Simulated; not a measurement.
**Polymorphs and borrowed structures of Ba2HfO4**

Ba2HfO4 was placed in 8 structures, taken from a database of computed structures, borrowed from other compounds or built from prototypes, and relaxed with PBEsol and then r2SCAN+rVV10, symmetry kept. Energies are static, from a final single point; gaps are the least over its mesh and special points. Computed values for non-magnetic cells; some structures come from databases, others from prototypes and may be hypothetical.

| start | ends in | volume (Å³/atom) | energy, r2SCAN+rVV10 (meV/atom) | gap, r2SCAN+rVV10 (eV) | shaken (PBEsol) |
| --- | --- | --- | --- | --- | --- |
| Li2MnBr4 type (No. 65) | Cmmm | 20.03 | 243 | 3.43 | returns (7 atoms) |
| Zr2FeS4 type (No. 8) | Imm2 | 20.98 | 275 | 3.06 | returns (7 atoms) |
| Cu2WS4 type (No. 111) | P-42m | 22.46 | 561 | 3.08 | falls 328 meV |
| Bi2PbSe4 type (No. 166) | R-3m | 18.34 | 1098 | metal | falls 978 meV |
| Al2ZnS4 type (No. 82) | I-4 | 25.58 | 422 | 3.18 | returns (7 atoms) |
| database cell I4/mmm (7 atoms) | I4/mmm | 16.54 | 0 | 3.78 | returns (7 atoms) |
| K2PdCl4 type (No. 123) | P4/mmm | 20.19 | 749 | metal | falls 505 meV |
| Cu2HgI4 type (No. 121) | I-42m | 25.09 | 345 | 3.62 | returns (7 atoms) |

Energies count from the lowest cell; the last column tells what a randomly displaced small cell does when relaxed without symmetry, which tests only the distortions that fit it.

Of the symmetric cells the lowest is the one started from database cell I4/mmm (7 atoms), which ends in I4/mmm (No. 139), 243 meV an atom below the next (Li2MnBr4 type (No. 65)). With PBEsol some shaken cells land within 15 meV an atom of the lowest symmetric one. Other structures, not tried here, could lie lower.

The falls are PBEsol's, in meV an atom on the shaken cell's own mesh; a cell that falls isn't a minimum, and its place in the table may change once it distorts.

The cells in order of energy (the first three):
- database cell I4/mmm (7 atoms): I4/mmm, 16.54 Å³ an atom. Ba is surrounded by 9 O at 2.63–2.94 Å; Hf is surrounded by 6 O at 2.08–2.10 Å; O is surrounded by 2 Hf at 2.08 Å and 4 Ba at 2.87 Å; O is surrounded by 1 Hf at 2.10 Å and 5 Ba at 2.63–2.94 Å.
- Li2MnBr4 type (No. 65): Cmmm, 20.03 Å³ an atom. Ba is surrounded by 6 O at 2.65–2.68 Å; Hf is surrounded by 6 O at 2.07–2.17 Å; O is surrounded by 2 Hf at 2.17 Å and 2 Ba at 2.65 Å; O is surrounded by 1 Hf at 2.07 Å and 4 Ba at 2.68 Å.
- Zr2FeS4 type (No. 8): Imm2, 20.98 Å³ an atom. Ba has 5 O at 2.53–2.93 Å; Hf has 5 O at 1.95–2.14 Å; O has 1 Hf at 2.02 Å and 3 Ba at 2.53–2.61 Å; O has 1 Hf at 1.95 Å and 2 Ba at 2.57 Å; O has 2 Hf at 2.14 Å and 2 Ba at 2.93 Å.

The lowest symmetric cell:
```yaml
crystal:
  lattice:
    - [-2.07581, 2.07581, 6.71601]
    - [2.07581, -2.07581, 6.71601]
    - [2.07581, 2.07581, -6.71601]
  atoms:
    - { symbol: Ba, position: [0.35226, 0.35226, 0.00000] }
    - { symbol: Ba, position: [0.64774, 0.64774, 0.00000] }
    - { symbol: Hf, position: [0.00000, 0.00000, 0.00000] }
    - { symbol: O, position: [0.50000, 0.00000, 0.50000] }
    - { symbol: O, position: [0.00000, 0.50000, 0.50000] }
    - { symbol: O, position: [0.15649, 0.15649, 0.00000] }
    - { symbol: O, position: [0.84351, 0.84351, 0.00000] }
```

No spin-orbit coupling is included; it can move band edges with weight on the heavy atoms by tenths of an eV.

Wall times with 7 atoms in the input: r2SCAN+rVV10 single point (8 runs), 13 to 63 s each; PBEsol relaxation (16 runs), 17 s to 12 min each; r2SCAN+rVV10 relaxation (8 runs), 35 s to 3.4 min each. They ran on 4 threads of various AMD EPYC, Arm Neoverse and Intel Xeon processors. Launch command: `dft run input.yaml --threads 4 --pin off --max-ram 4608MiB --backend cpu --events-out ev --progress --plain --runs-dir out`. Each time covers all that its run computed. The hosts were shared, and the program was a development build.
